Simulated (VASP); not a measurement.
# GeSe (Pnma) in VASP: further runs, part 2 of 2

VASP 6.6.1. Earlier steps stand in the parts before.

## Step 3: Band structure, BLYP

The input, INCAR:

```
AGGAC    = 1.0          
AGGAX    = 1.0          
ALDAC    = 0.0          
ALDAX    = 1.0          
ALGO     = Fast           # electronic algorithm
EDIFF    = 1E-6           # SCF threshold, eV
ENCUT    = 520            # plane-wave cutoff, eV
GGA      = B5             # functional
ISIF     = 2              # what is computed and relaxed
ISMEAR   = -1             # smearing method
LASPH    = T              # aspherical terms in the spheres
LCHARG   = F              # write CHGCAR
LREAL    = F              # projectors in reciprocal space
LWAVE    = F              # write WAVECAR
NELM     = 100            # most SCF steps
PREC     = Accurate       # precision mode
SIGMA    = 0.05           # smearing width, eV
```

The input, KPOINTS:

```
k-points
0
Gamma
  3 7 6
```

The input, POSCAR:

```
GeSe
1.0
   10.7900000000      0.0000000000      0.0000000000
    0.0000000000      3.8200000000      0.0000000000
    0.0000000000      0.0000000000      4.3800000000
Se Ge
4 4
Direct
    0.1480000000      0.2500000000      0.5030000000
    0.6480000000      0.2500000000      0.9970000000
    0.3520000000      0.7500000000      0.0030000000
    0.8520000000      0.7500000000      0.4970000000
    0.8790000000      0.2500000000      0.1060000000
    0.3790000000      0.2500000000      0.3940000000
    0.6210000000      0.7500000000      0.6060000000
    0.1210000000      0.7500000000      0.8940000000
```

The input, KPOINTS_OPT:

```
path GXSYGZURTZ,YT,UX,SR
20
line-mode
reciprocal
 0.0000000000  0.0000000000  0.0000000000  G
 0.0000000000  0.5000000000  0.0000000000  X

 0.0000000000  0.5000000000  0.0000000000  X
 0.0000000000  0.5000000000  0.5000000000  S

 0.0000000000  0.5000000000  0.5000000000  S
 0.0000000000  0.0000000000  0.5000000000  Y

 0.0000000000  0.0000000000  0.5000000000  Y
 0.0000000000  0.0000000000  0.0000000000  G

 0.0000000000  0.0000000000  0.0000000000  G
 0.5000000000  0.0000000000  0.0000000000  Z

 0.5000000000  0.0000000000  0.0000000000  Z
 0.5000000000  0.5000000000  0.0000000000  U

 0.5000000000  0.5000000000  0.0000000000  U
 0.5000000000  0.5000000000  0.5000000000  R

 0.5000000000  0.5000000000  0.5000000000  R
 0.5000000000  0.0000000000  0.5000000000  T

 0.5000000000  0.0000000000  0.5000000000  T
 0.5000000000  0.0000000000  0.0000000000  Z

 0.0000000000  0.0000000000  0.5000000000  Y
 0.5000000000  0.0000000000  0.5000000000  T

 0.5000000000  0.5000000000  0.0000000000  U
 0.0000000000  0.5000000000  0.0000000000  X

 0.0000000000  0.5000000000  0.5000000000  S
 0.5000000000  0.5000000000  0.5000000000  R
```

Potentials or basis: VASP PAW PBE potentials, release 64 (Se, Ge_d).

Run with:

```console
cat potpaw_PBE.64/Se/POTCAR potpaw_PBE.64/Ge_d/POTCAR > POTCAR
mpirun -np 1 vasp_std > vasp.out
```

Wall time 13 min (1 thread of Intel Xeon 6975P-C (Granite Rapids), shared host); peak memory 0.5 GiB.

It converged, with:

```yaml
Free_energy: -28.5319 eV
Pressure: 8.3 GPa
Largest_force: 0.335 eV/Å
Band_gap_on_the_k_mesh: 0.73 eV, indirect (least direct gap 0.82 eV)
Band_gap_along_the_path: 0.73 eV, indirect (least direct gap 0.82 eV)
```

Forces on the atoms (eV/Å):
```
Se  -0.327  0.000 -0.073
Se  -0.327  0.000  0.073
Se   0.327  0.000 -0.073
Se   0.327  0.000  0.073
Ge   0.277  0.000 -0.058
Ge   0.277  0.000  0.058
Ge  -0.277  0.000 -0.058
Ge  -0.277  0.000  0.058
```

Stress tensor (GPa, compression positive):
```
8.97 0.00 0.00
0.00 8.26 0.00
0.00 0.00 7.55
```

Levels at the corners of the path, in eV from the valence-band top:
```csv
point,band 37,band 38,band 39,band 40,band 41,band 42,band 43,band 44
Γ,-1.30,-1.09,-0.79,-0.09,0.73,2.82,2.83,2.93
X,-1.46,-1.46,-1.19,-1.19,1.30,1.30,1.30,1.30
X,-1.46,-1.46,-1.19,-1.19,1.30,1.30,1.30,1.30
S,-2.21,-2.21,-1.50,-1.50,3.02,3.02,3.32,3.32
S,-2.21,-2.21,-1.50,-1.50,3.02,3.02,3.32,3.32
Y,-0.95,-0.95,-0.37,-0.37,1.42,1.42,2.14,2.14
Y,-0.95,-0.95,-0.37,-0.37,1.42,1.42,2.14,2.14
Γ,-1.30,-1.09,-0.79,-0.09,0.73,2.82,2.83,2.93
Γ,-1.30,-1.09,-0.79,-0.09,0.73,2.82,2.83,2.93
Z,-1.60,-1.60,-0.39,-0.39,2.48,2.48,2.64,2.64
Z,-1.60,-1.60,-0.39,-0.39,2.48,2.48,2.64,2.64
U,-1.57,-1.57,-1.57,-1.57,1.59,1.59,1.59,1.59
U,-1.57,-1.57,-1.57,-1.57,1.59,1.59,1.59,1.59
R,-1.47,-1.47,-1.47,-1.47,2.69,2.69,2.69,2.69
R,-1.47,-1.47,-1.47,-1.47,2.69,2.69,2.69,2.69
T,-0.60,-0.60,-0.48,-0.48,1.46,1.46,2.14,2.14
T,-0.60,-0.60,-0.48,-0.48,1.46,1.46,2.14,2.14
Z,-1.60,-1.60,-0.39,-0.39,2.48,2.48,2.64,2.64
Y,-0.95,-0.95,-0.37,-0.37,1.42,1.42,2.14,2.14
T,-0.60,-0.60,-0.48,-0.48,1.46,1.46,2.14,2.14
U,-1.57,-1.57,-1.57,-1.57,1.59,1.59,1.59,1.59
X,-1.46,-1.46,-1.19,-1.19,1.30,1.30,1.30,1.30
S,-2.21,-2.21,-1.50,-1.50,3.02,3.02,3.32,3.32
R,-1.47,-1.47,-1.47,-1.47,2.69,2.69,2.69,2.69
```

Caveat: the PAW data sets were made with another functional, which shifts forces and pressure a little.

## Step 4: Band structure, PW91

The input, INCAR:

```
  PREC = Accurate
  ENCUT = 520
  EDIFF = 1E-6
  ISMEAR = -1
  SIGMA = 0.05
  LREAL = F
  LASPH = T
  NELM = 60
  ALGO = Fast
  ISIF = 2
  LWAVE = F
  LCHARG = F
  GGA = 91
  NBANDS = 50
```

The input, KPOINTS:

```
regular mesh
0
Gamma
  3 7 6
```

POSCAR is that of step 3.

Edit KPOINTS_OPT of step 3 so:

```diff
@@ -1,3 +1,3 @@
 path GXSYGZURTZ,YT,UX,SR
-20
+10
 line-mode
```

Potentials or basis: VASP PAW PBE potentials, release 64 (Se, Ge_d).

Run with:

```console
cat potpaw_PBE.64/Se/POTCAR potpaw_PBE.64/Ge_d/POTCAR > POTCAR
mpirun -np 1 vasp_std > vasp.out
```

OUTCAR:

```text
PREC = Accurate
   ENCUT = 520
   EDIFF = 1E-6
   ISMEAR = -1
   LREAL = F
   LASPH = T
   NELM = 60
   ISIF = 2
   GGA = 91

 ion  position               nearest neighbor table
   1  0.148  0.250  0.503-   6 2.54   8 2.58   8 2.58
   2  0.648  0.250  0.997-   5 2.54   7 2.58   7 2.58
   3  0.352  0.750  0.003-   8 2.54   6 2.58   6 2.58
   4  0.852  0.750  0.497-   7 2.54   5 2.58   5 2.58
   5  0.879  0.250  0.106-   2 2.54   4 2.58   4 2.58
   6  0.379  0.250  0.394-   1 2.54   3 2.58   3 2.58
[... 1490 lines left out ...]
  Total        4.5326708      3.7834944      3.0578140      0.0000000      0.0000000      0.0000000
  in kB       40.2259066     33.5772214     27.1370557      0.0000000      0.0000000      0.0000000
  external PRESSURE =      33.6467279 kB  Pullay stress =       0.0000000 kB

 VOLUME and BASIS-vectors are now :
 -----------------------------------------------------------------------------
  energy-cutoff  :      520.00
  volume of cell :      180.53
      direct lattice vectors                 reciprocal lattice vectors
    10.790000000  0.000000000  0.000000000     0.092678406  0.000000000  0.000000000
     0.000000000  3.820000000  0.000000000     0.000000000  0.261780105  0.000000000
     0.000000000  0.000000000  4.380000000     0.000000000  0.000000000  0.228310502

 POSITION                                       TOTAL-FORCE (eV/Angst)
 -----------------------------------------------------------------------------------
      1.59692      0.95500      2.20314        -0.269479      0.000000     -0.044768
      6.99192      0.95500      4.36686        -0.269479      0.000000      0.044768
      3.79808      2.86500      0.01314         0.269479      0.000000     -0.044768
      9.19308      2.86500      2.17686         0.269479      0.000000      0.044768
      9.48441      0.95500      0.46428         0.222299     -0.000000     -0.041385
      4.08941      0.95500      1.72572         0.222299      0.000000      0.041385
      6.70059      2.86500      2.65428        -0.222299     -0.000000     -0.041385
      1.30559      2.86500      3.91572        -0.222299      0.000000      0.041385
 -----------------------------------------------------------------------------------
    total drift:                               -0.000000     -0.000000      0.000000

  FREE ENERGIE OF THE ION-ELECTRON SYSTEM (eV)
  ---------------------------------------------------
  free  energy   TOTEN  =       -33.9219274802 eV

  energy  without entropy=      -33.9218870269  energy(sigma->0) =      -33.92190725
```

OSZICAR:

```text
N       E                     dE             d eps       ncg     rms          rms(c)
DAV:   1     0.920456271135E+03    0.92046E+03   -0.36062E+04  4060   0.344E+03
DAV:   2     0.151887857658E+03   -0.76857E+03   -0.73502E+03  3200   0.960E+02
[... 46 lines left out ...]
       N       E                     dE             ncg
DAV:   1     0.132954662488E+05   -0.55505E+05     3052
DAV:   2    -0.524993911640E+04   -0.18545E+05     2400
DAV:   3    -0.922930640145E+04   -0.39794E+04     2768
DAV:   4    -0.955583190975E+04   -0.32653E+03     2834
DAV:   5    -0.956655386309E+04   -0.10722E+02     2706
DAV:   6    -0.956691630943E+04   -0.36245E+00     2922
DAV:   7    -0.956692624739E+04   -0.99380E-02     2792
DAV:   8    -0.956692657154E+04   -0.32415E-03     3016
DAV:   9    -0.956692658503E+04   -0.13483E-04     2336
DAV:  10    -0.956692658567E+04   -0.63742E-06     1612
```

Run time: 7 min. Hardware: 1 thread of Intel Xeon 6975P-C (Granite Rapids), shared host; peak memory 0.51 GiB.

Results:

```
Free energy             : -33.9219 eV
Pressure                : 3.4 GPa
Largest force           : 0.273 eV/Å
Band gap on the k mesh  : 0.63 eV, indirect (least direct gap 0.73 eV)
Band gap along the path : 0.63 eV, indirect (least direct gap 0.73 eV)
```

Forces in eV/Å, atoms in the order of the input:
```
Se  -0.269  0.000 -0.045
Se  -0.269  0.000  0.045
Se   0.269  0.000 -0.045
Se   0.269  0.000  0.045
Ge   0.222  0.000 -0.041
Ge   0.222  0.000  0.041
Ge  -0.222  0.000 -0.041
Ge  -0.222  0.000  0.041
```

Stress tensor (GPa, compression positive):
```
4.02 0.00 0.00
0.00 3.36 0.00
0.00 0.00 2.71
```

Levels at the corners of the path, in eV from the valence-band top:
```
point  band 37  band 38  band 39  band 40  band 41  band 42  band 43  band 44
    Γ    -1.34    -1.11    -0.83    -0.10     0.63     2.65     2.74     2.75
    X    -1.49    -1.49    -1.22    -1.22     1.15     1.15     1.21     1.21
    X    -1.49    -1.49    -1.22    -1.22     1.15     1.15     1.21     1.21
    S    -2.27    -2.27    -1.56    -1.56     2.95     2.95     3.26     3.26
    S    -2.27    -2.27    -1.56    -1.56     2.95     2.95     3.26     3.26
    Y    -1.01    -1.01    -0.40    -0.40     1.34     1.34     2.09     2.09
    Y    -1.01    -1.01    -0.40    -0.40     1.34     1.34     2.09     2.09
    Γ    -1.34    -1.11    -0.83    -0.10     0.63     2.65     2.74     2.75
    Γ    -1.34    -1.11    -0.83    -0.10     0.63     2.65     2.74     2.75
    Z    -1.65    -1.65    -0.40    -0.40     2.35     2.35     2.50     2.50
    Z    -1.65    -1.65    -0.40    -0.40     2.35     2.35     2.50     2.50
    U    -1.61    -1.61    -1.61    -1.61     1.48     1.48     1.48     1.48
    U    -1.61    -1.61    -1.61    -1.61     1.48     1.48     1.48     1.48
    R    -1.50    -1.50    -1.50    -1.50     2.55     2.55     2.55     2.55
    R    -1.50    -1.50    -1.50    -1.50     2.55     2.55     2.55     2.55
    T    -0.65    -0.65    -0.49    -0.49     1.38     1.38     2.06     2.06
    T    -0.65    -0.65    -0.49    -0.49     1.38     1.38     2.06     2.06
    Z    -1.65    -1.65    -0.40    -0.40     2.35     2.35     2.50     2.50
    Y    -1.01    -1.01    -0.40    -0.40     1.34     1.34     2.09     2.09
    T    -0.65    -0.65    -0.49    -0.49     1.38     1.38     2.06     2.06
    U    -1.61    -1.61    -1.61    -1.61     1.48     1.48     1.48     1.48
    X    -1.49    -1.49    -1.22    -1.22     1.15     1.15     1.21     1.21
    S    -2.27    -2.27    -1.56    -1.56     2.95     2.95     3.26     3.26
    R    -1.50    -1.50    -1.50    -1.50     2.55     2.55     2.55     2.55
```

Caveat: the PAW data sets were made with another functional, which shifts forces and pressure a little.

## Step 5: Summary

```csv
level,gap on the mesh (eV),pressure (GPa),largest force (eV/Å)
revPBE,0.65,-,-
BLYP,0.73,8.3,0.33
PW91,0.63,3.4,0.27
```

Alike in all rows: task band structure; potentials or basis VASP PAW PBE potentials, release 64 (Se, Ge_d); no spin polarisation; cell as given; k mesh 3 × 7 × 6; cutoff (eV) 520; smearing fermi-dirac 0.05 eV.

On the cell as given the gap runs from 0.63 eV (PW91) to 0.73 eV (BLYP).

Caveats: the PAW data sets were made with another functional, which shifts forces and pressure a little.

Total energies depend on the potentials used, so only differences within one code and one set of settings carry meaning.
